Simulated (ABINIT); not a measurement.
# TaS2 (R-3m) in ABINIT: equation of state

How stiff is TaS2 in PBE, and what volume does it want? The cell is scaled to several volumes.

All numbers are computed with ABINIT 10.8.3 (patched build); they aren't measurements. Logs are shortened: lines on timing, memory, paths and dates and some standing lists are left out, and cuts for length are marked. The log counts tension as positive stress, the text compression.

### 1 The crystal as given

It takes space group R-3m (No. 166, trigonal). Conventional cell: a = 3.320 Å, b = 3.320 Å, c = 18.290 Å, α = 90.00°, β = 90.00°, γ = 120.00°. Around Ta (site symmetry -3m) lie 6 S at 2.45 Å. Around S (site symmetry 3m) lie 3 Ta at 2.45 Å.

Measurements of this composition are mostly on another form, of space group No. 194.

### 2 Equation of state, PBE

Contents of run.abi:

```
ndtset 7
getwfk -1
scalecart1 3*0.9795861087
scalecart2 3*0.9864848297
scalecart3 3*0.9932883884
scalecart4 3*1.0000000000
scalecart5 3*1.0066227096
scalecart6 3*1.0131594038
scalecart7 3*1.0196128224

pp_dirpath "./"
pseudos "Ta.GGA_PBE-JTH.xml, S.GGA_PBE-JTH.xml"

acell 6.390890218 6.390890218 6.390890218 Angstrom
rprim
     0.2597447215     0.1499636849     0.9539620395
    -0.2597447215     0.1499636849     0.9539620395
     0.0000000000    -0.2999273698     0.9539620395
ntypat 2
znucl 73 16
natom 3
typat 1 2 2
xred
     0.0000000000     0.0000000000     0.0000000000
     0.7500000000     0.7500000000     0.7500000000
     0.2500000000     0.2500000000     0.2500000000

ecut 20.0
pawecutdg 40.0

kptopt 1
ngkpt 9 9 9
nshiftk 1
shiftk 0.0 0.0 0.0

ixc 11

nband 17
occopt 3
tsmear 0.05 eV

nstep 100
tolvrs 1.0e-9

iomode 3
prtwf 1
prtden 0
prteig 0
prtebands 0
enunit 2
```

Potentials or basis: JTH PAW PBE v2.0.

The run is started by

```bash
> abinit run.abi > log 2>&1
```

run.abo:

```text
.Version 10.8.3 of ABINIT
 DATASET    1 : space group R-3 m (#166); Bravais hR (rhombohedral)
================================================================================
 Values of the parameters that define the memory need for DATASET  1.
     intxc =       0    ionmov =       0      iscf =      17    lmnmax =      18
     lnmax =       6     mgfft =      48  mpssoang =       3    mqgrid =    3001
     natom =       3  nloc_mem =       2    nspden =       1   nspinor =       1
    nsppol =       1      nsym =      12    n1xccc =       1    ntypat =       2
    occopt =       3   xclevel =       2
       mpw =        1592          nfft =      110592          nkpt =          85
 PAW method is used; the additional fine FFT grid is defined by:
   mgfftf=        72    nfftf =    373248
================================================================================
================================================================================
[... 71 lines left out ...]
 DATASET    7 : space group R-3 m (#166); Bravais hR (rhombohedral)
================================================================================
 Values of the parameters that define the memory need for DATASET  7.
     intxc =       0    ionmov =       0      iscf =      17    lmnmax =      18
     lnmax =       6     mgfft =      50  mpssoang =       3    mqgrid =    3001
     natom =       3  nloc_mem =       2    nspden =       1   nspinor =       1
    nsppol =       1      nsym =      12    n1xccc =       1    ntypat =       2
    occopt =       3   xclevel =       2
       mpw =        1802          nfft =      125000          nkpt =          85
 PAW method is used; the additional fine FFT grid is defined by:
   mgfftf=        72    nfftf =    373248
================================================================================
================================================================================

--------------------------------------------------------------------------------
------------- Echo of variables that govern the present computation ------------
--------------------------------------------------------------------------------
 -outvars: echo values of preprocessed input variables --------
            acell      1.2077032213E+01  1.2077032213E+01  1.2077032213E+01 Bohr
              amu      1.80947900E+02  3.20660000E+01
             ecut      2.00000000E+01 Hartree
           enunit           2
           getwfk          -1
                       outvar_i_n : Printing only first  50 k-points.
              ixc          11
           jdtset        1    2    3    4    5    6    7
                       outvar_i_n : Printing only first  50 k-points.
         kptrlatt        9    0    0      0    9    0      0    0    9
          kptrlen1     5.53123459E+01
          kptrlen2     5.57018823E+01
          kptrlen3     5.60860454E+01
          kptrlen4     5.64650166E+01
          kptrlen5     5.68389680E+01
          kptrlen6     5.72080626E+01
          kptrlen7     5.75724550E+01
            natom           3
            nband          17
[... 95 lines left out ...]

 chkinp: Checking input parameters for consistency, jdtset=   1.

 chkinp: Checking input parameters for consistency, jdtset=   2.
[... 40 lines left out ...]
 getcut: wavevector=  0.0000  0.0000  0.0000  ngfft=  72  72  72
         ecut(hartree)=     40.000   => boxcut(ratio)=   2.13773

--- Pseudopotential description ------------------------------------------------
- pspini: atom type   1  psp file is ./Ta.GGA_PBE-JTH.xml
 Pseudopotential format is: paw10
 basis_size (lnmax)=  6 (lmn_size= 18), orbitals=   0   0   1   1   2   2
 Spheres core radius: rc_sph= 2.41973345
 Shapefunction is SIN type: shapef(r)=[sin(pi*r/rshp)/(pi*r/rshp)]**2
 Radius for shape functions =  2.11065461
 Compensation charge density is not taken into account in XC energy/potential

- pspini: atom type   2  psp file is ./S.GGA_PBE-JTH.xml
 Pseudopotential format is: paw10
 basis_size (lnmax)=  4 (lmn_size=  8), orbitals=   0   0   1   1
 Spheres core radius: rc_sph= 1.90380259
 Shapefunction is SIN type: shapef(r)=[sin(pi*r/rshp)/(pi*r/rshp)]**2
 Radius for shape functions =  1.40128485
 Compensation charge density is not taken into account in XC energy/potential

   2.08446975E+03                                ecore*ucvol(ha*bohr**3)
--------------------------------------------------------------------------------

[... 1385 lines left out ...]
-Cartesian components of stress tensor (GPa)         [Pressure= -1.9172E+00 GPa]
- sigma(1 1)=  1.88103695E+00  sigma(3 2)=  0.00000000E+00
- sigma(2 2)=  1.88103685E+00  sigma(3 1)=  0.00000000E+00
- sigma(3 3)=  1.98959292E+00  sigma(2 1)=  0.00000000E+00

== END DATASET(S) ==============================================================
================================================================================

 -outvars: echo values of variables after computation  --------
            acell      1.2077032213E+01  1.2077032213E+01  1.2077032213E+01 Bohr
           etotal1    -7.9721835623E+01
           etotal2    -7.9725674317E+01
           etotal3    -7.9728543468E+01
           etotal4    -7.9730536627E+01
           etotal5    -7.9731739140E+01
           etotal6    -7.9732217262E+01
           etotal7    -7.9732047115E+01
            fcart1    -0.0000000000E+00 -0.0000000000E+00 -0.0000000000E+00
                      -1.6220704882E-18  3.6184063163E-18  3.0628964901E-02
                       1.6220704882E-18 -3.6184063163E-18 -3.0628964901E-02
            fcart2    -0.0000000000E+00 -0.0000000000E+00 -0.0000000000E+00
                       6.4664291947E-19  3.0268453762E-18  2.2906992196E-02
                      -6.4664291947E-19 -3.0268453762E-18 -2.2906992196E-02
            fcart3     1.1564823173E-18 -1.7142969104E-18 -0.0000000000E+00
                      -2.5683795437E-18 -3.9822101232E-19  1.5715698088E-02
                       1.4118972264E-18  2.1125179228E-18 -1.5715698088E-02
            fcart4    -1.1564823173E-18  1.1564823173E-18 -0.0000000000E+00
[... 52 lines left out ...]
           xangst3     0.0000000000E+00  0.0000000000E+00  0.0000000000E+00
                      -1.1069226959E-16 -3.5128169884E-17  1.3625433468E+01
                      -2.5970898633E-17  1.1811151221E-17  4.5418111559E+00
           xangst4     0.0000000000E+00  0.0000000000E+00  0.0000000000E+00
                       5.0704867234E-17  9.5306925982E-17  1.3717500000E+01
                       1.2676216809E-17 -5.5485046671E-18  4.5724999999E+00
           xangst5     0.0000000000E+00  0.0000000000E+00  0.0000000000E+00
                      -4.9484321577E-17  1.1750094465E-16  1.3808347019E+01
                      -2.4742160789E-17  1.0392326970E-17  4.6027823396E+00
           xangst6     0.0000000000E+00  0.0000000000E+00  0.0000000000E+00
                      -4.8279628302E-17 -3.9356878358E-17  1.3898014121E+01
                      -2.4139814151E-17  9.6967969835E-18  4.6326713738E+00
           xangst7     0.0000000000E+00  0.0000000000E+00  0.0000000000E+00
                      -7.0410662179E-17 -1.8020255696E-17  1.3986538891E+01
                       1.1772570618E-17 -4.5050639241E-18  4.6621796304E+00
             xred      0.0000000000E+00  0.0000000000E+00  0.0000000000E+00
                       7.5000000000E-01  7.5000000000E-01  7.5000000000E-01
                       2.5000000000E-01  2.5000000000E-01  2.5000000000E-01
 Calculation completed.
```

Wall time 24 min (1 thread of Arm Neoverse V1, shared host); peak memory 0.33 GiB.

What came out:

```yaml
Equilibrium_volume: 20.26 Å³/atom
Bulk_modulus_at_fixed_shape_and_positions: 125 GPa
Pressure_derivative_of_the_bulk_modulus: 4.1
```

Energy against volume, from the lowest point:
| volume (Å³/atom) | energy (meV/atom) |
| --- | --- |
| 18.235 | 94.17 |
| 18.623 | 59.35 |
| 19.011 | 33.32 |
| 19.399 | 15.24 |
| 19.787 | 4.34 |
| 20.175 | 0.00 |
| 20.563 | 1.54 |

Caveat: pressures at fixed basis lie under the slope of the energies; the cell was scaled at fixed shape and fractional positions, which overstates the stiffness of a crystal with free parameters, most of all of layers and chains. Spin-orbit coupling is left out, which matters for the levels of Ta.
